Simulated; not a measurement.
# SnSb2Te4: the cost of one run

Computed with an electronic-structure code (reference: DFT PBE, plane waves, PAW, scalar-relativistic, no spin polarisation, unless a step's input says otherwise).

1 further run of the same task is left out (it didn't finish).

### Step 1. The structure to begin with

The structure is trigonal, space group R-3m (No. 166). The conventional cell has a = 4.291 Å, b = 4.291 Å, c = 41.514 Å, α = 90.00°, β = 90.00°, γ = 120.00°. Around Sb (site symmetry 3m) lie 6 Te at 3.16 to 3.21 Å. Te (site symmetry 3m) has 3 Te at 3.01 Å and 3 Sb at 3.16 Å as nearest neighbours. Sn (site symmetry -3m) has 6 Te at 3.21 Å as nearest neighbours. Te (site symmetry 3m) is surrounded by 3 Sb at 3.21 Å and 3 Sn at 3.21 Å.

Structure file:

```cif
data_structure
_symmetry_space_group_name_H-M 'P 1'
_symmetry_Int_Tables_number 1
_cell_length_a 4.2907
_cell_length_b 4.2907
_cell_length_c 14.0578
_cell_angle_alpha 81.222
_cell_angle_beta 98.778
_cell_angle_gamma 120.000
_cell_volume 220.63
loop_
_atom_site_label
_atom_site_type_symbol
_atom_site_fract_x
_atom_site_fract_y
_atom_site_fract_z
_atom_site_occupancy
Sb1 Sb 0.43200 0.56800 0.29600 1
Sb2 Sb 0.56800 0.43200 0.70400 1
Te1 Te 0.14600 0.85400 0.43800 1
Te2 Te 0.85400 0.14600 0.56200 1
Sn1 Sn 0.00000 0.00000 0.00000 1
Te3 Te 0.28400 0.71600 0.85200 1
Te4 Te 0.71600 0.28400 0.14800 1
```

### Step 2. Baseline

Contents of input.yaml:

```yaml
crystal:
  lattice:
    - [4.290724, 0.0, 0.0]
    - [-2.145362, 3.715877, 0.0]
    - [-2.145362, 1.238626, 13.837835]
  atoms:
    - { symbol: Sb, position: [0.432, 0.568, 0.296] }
    - { symbol: Sb, position: [0.568, 0.432, 0.704] }
    - { symbol: Te, position: [0.146, 0.854, 0.438] }
    - { symbol: Te, position: [0.854, 0.146, 0.562] }
    - { symbol: Sn, position: [0.0, 0.0, 0.0] }
    - { symbol: Te, position: [0.284, 0.716, 0.852] }
    - { symbol: Te, position: [0.716, 0.284, 0.148] }
  symmetry: { tolerance: 0.0003 }
kpoints:
  mp_grid: { grid: [5, 5, 5], shift: [0, 0, 0] }
magnetization:
  spin_polarized: false
scf:
  occupations: { method: gaussian, width: 0.0401 }
hamiltonian:
  pseudopotentials: { kind: paw }
  xc: pbe
basis:
  ecutwfc: 420
output:
  forces: true
  stress: true
  eigenvalues: true
```

Command:

```sh
$ dft run input.yaml --threads 1 --pin off --max-ram 2560MiB --backend cpu --events-out ev --progress --plain --runs-dir out
```

What time and memory should one allow on 1 thread of Arm Neoverse V1, shared host?

About 17 s, with a peak of 0.57 GiB.
